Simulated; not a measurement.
SnAs: convergence with xc grid

Input of the first run (xc grid 1); the others differ in this setting and in those tied to it:

input.yaml

```yaml
crystal:
  lattice:
    - [0.0, 2.8405, 2.8405]
    - [2.8405, 0.0, 2.8405]
    - [2.8405, 2.8405, 0.0]
  atoms:
    - { symbol: Sn, position: [0.0, 0.0, 0.0] }
    - { symbol: As, position: [0.5, 0.5, 0.5] }
kpoints:
  mp_grid: { grid: [8, 8, 8] }
scf:
  occupations: { method: fermi_dirac, width: 0.05 }
hamiltonian:
  xc: pbe
  pseudopotentials: { kind: all_electron, lapw: { basis_error: 0.001 } }
output:
  forces: true
  stress: true
  eigenvalues: true
basis:
  xc_grid: 1
```

Potentials or basis: all-electron LAPW, scalar-relativistic.

Command:

```sh
$ dft run input.yaml --threads 1 --pin off --max-ram 3072MiB --backend cpu --events-out ev --progress --plain --runs-dir out
```

Hardware: 1 thread of Arm Neoverse V1, with other jobs on the host.

| xc grid | energy less the tightest run, at zero smearing (meV/atom) | SCF cycles | CPU time (s) | peak memory (GiB) |
| --- | --- | --- | --- | --- |
| 1 | 0.00 | 7 | 7.5 | 0.28 |
| 2 | 0.00 | 7 | 7.7 | 0.28 |
| 3 | 0.00 | 7 | 7.9 | 0.28 |
| 4 | 0.00 | 7 | 8.3 | 0.28 |

Against the tightest run, the energy stays within 1 meV/atom from 1 on. The tightest run that finished is the yardstick and may itself not be fully converged.
